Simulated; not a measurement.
The system is TaSeS.

```
Ta Se S
1.0
     3.43333    0.00000    0.00000
    -1.71666    2.97335    0.00000
     0.00000    0.00000    6.39995
Ta Se S
1 1 1
Direct
  0.00000 0.00000 0.01060
  0.66667 0.33333 0.74391
  0.33333 0.66667 0.24549
```

The cell comes from a database or a generator and needn't be the stable form of this composition.

* Program: an electronic-structure code
* Task: relaxation of cell and atoms
* Functional: LDA
* Potentials or basis: built-in PAW
* Cutoff: 420 eV (not typed: the program's choice for these potentials)
* k mesh: 9 × 9 × 4
* Occupations: fermi-dirac, width 0.05 eV
* Spin: no spin polarisation
* Hubbard terms: Ta d U = 1 eV

At the start: volume 21.78 Å³/atom.

Problem. Where does the relaxation end?

Solution. It ends after 7 steps and the volume is 19.23 Å³/atom (-11.7 %); space group P3m1 (No. 156, to 0.05 Å).

Step by step:
| step | energy change (eV) | largest force (eV/Å) | volume (Å³) |
| --- | --- | --- | --- |
| 1 | 0.0000 | 0.6104 | 65.33 |
| 2 | -0.0311 | 1.0060 | 56.33 |
| 3 | -0.1080 | 0.0435 | 58.91 |
| 4 | -0.1128 | 0.0409 | 57.39 |
| 5 | -0.1130 | 0.0171 | 57.79 |
| 6 | -0.1130 | 0.0003 | 57.70 |
| 7 | -0.1120 | 0.0001 | 57.70 |

Final structure:
```xyz
3
Lattice="3.3527 0.0000 0.0000 -1.6764 2.9036 0.0000 0.0000 0.0000 5.9274" Properties=species:S:1:pos:R:3 pbc="T T T"
Ta    0.0000    0.0000    0.0630
Se    1.6764    0.9679    4.3021
S     0.0000    1.9357    1.5623
```

Caveat: the plane-wave basis is chosen anew once the cell has moved, so the energies of steps on either side of that aren't comparable; U without spin polarisation on a metal has little footing; the PAW data sets come from PBE, with cores solved anew for the run's functional, which leaves a small shift of forces and pressure.

The LDA+U cell relaxation behind this (3 atoms in its input) took 33 s (wall time) on 2 threads of Arm Neoverse V2, with a peak memory of 0.45 GiB. The command was `dft run input.yaml --threads 2 --pin off --max-ram 5632MiB --backend cpu --events-out ev --progress --plain --runs-dir out`. The host was shared with other jobs. The program was a development build.
